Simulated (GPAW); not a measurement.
Crystal: SiO2.

```
Si O
1.0
     4.23317    0.00000    0.00000
     0.00000    4.23317    0.00000
     0.00000    0.00000    2.69349
Si O
2 4
Direct
  0.00000 0.00000 0.00000
  0.50000 0.50000 0.50000
  0.80684 0.19316 0.50000
  0.30684 0.30684 0.00000
  0.19316 0.80684 0.50000
  0.69316 0.69316 0.00000
```

The cell comes from a database or a generator and needn't be the stable form of this composition.

Base run:

- Program: GPAW 26.7.0
- Functional: r2SCAN
- Potentials or basis: GPAW PAW data sets (gpaw-data 1.2.1)
- Cutoff: 800 eV
- Basis: pw
- k mesh: 5 × 5 × 8
- Occupations: fermi-dirac, width 0.05 eV
- Spin: no spin polarisation

Its results: band gap on the k mesh 6.08 eV, direct; pressure -6.4 GPa; largest force 0.040 eV/Å.

**Question.** The run is repeated on the same cell with these changes: functional from r2SCAN to PBE. What comes out?

**Answer.** Band gap on the k mesh 5.07 eV, direct; pressure 3.6 GPa; largest force 0.092 eV/Å.

r2SCAN gives the wider gap, since meta-GGAs in the generalised Kohn-Sham scheme recover part of the derivative discontinuity.

Caveats: the PAW data sets were made with another functional, which shifts forces and pressure a little (some runs).

Not every run made on this cell is shown here.

Wall-clock times with 6 atoms in the input: PBE band structure, 92 s; r2SCAN band structure, 4 min. They ran on one thread of Arm Neoverse V2. This isn't a like-for-like benchmark. The hosts were shared, so the times are rough.
